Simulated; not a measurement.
Runs of the program on HfPbO3. It takes space group Pm-3m (No. 221, cubic). The conventional cell has a = 4.155 Å, b = 4.155 Å, c = 4.155 Å, α = 90.00°, β = 90.00°, γ = 90.00°. Around Pb (site symmetry m-3m) lie 12 O at 2.94 Å. Hf (site symmetry m-3m) has 6 O at 2.08 Å as nearest neighbours. Around O (site symmetry 4/mmm) lie 2 Hf at 2.08 Å. The cell comes from a database or a generator and needn't be the stable form of this composition.

```tsv
task	level	potentials or basis	k mesh	cutoff (eV)	smearing	basis error allowed	gap on the mesh (eV)	pressure (GPa)
band structure	r2SCAN	all-electron LAPW, scalar-relativistic	7 × 7 × 7	397	fermi-dirac 0.05 eV	0.002 eV/atom	3.17	-2.9
single point	PBEsol	all-electron LAPW, scalar-relativistic	4 × 4 × 4	397	fermi-dirac 0.03 eV	0.002 eV/atom	2.32	(a)
dielectric tensor	PBEsol	all-electron PAW datasets made for the crystal	7 × 7 × 7	520	fixed	-	2.62	-
phonons	PBEsol	all-electron LAPW, scalar-relativistic	7 × 7 × 7	425	fermi-dirac 0.05 eV	0.002 eV/atom	2.62	-
```

Alike in all rows: no spin polarisation; cell as given.

Q: Fill in the values left out.

A: (a) -4.3.

Caveats: spin-orbit coupling is left out, which as a rule narrows the gap of such compounds by several tenths of an eV; an odd mesh through Γ misses points on the zone boundary, where band edges often lie (some runs); the mesh misses the band edges, which the band path finds closer together (some runs); some modes are imaginary (some runs).

A k mesh can miss the band edges, and the runs leave out spin-orbit coupling on Hf, Pb.

Not every run made on this cell is shown here.

Run times: 4 timed runs behind this needed 5 to 94 s of wall time each, on 4 threads of AMD EPYC 7R13 (Zen 3) or Intel Xeon 6975P-C (Granite Rapids). Among them: PBEsol single point (5 atoms), 5 s; r2SCAN band structure (5 atoms), 24 s; PBEsol phonon run, 94 s. Launch command: `dft run input.yaml --threads 4 --pin off --max-ram 12288MiB --backend cpu --events-out ev --progress --plain --runs-dir out`. Each time covers all that its run computed. The hosts were shared with other jobs. The program was a development build.
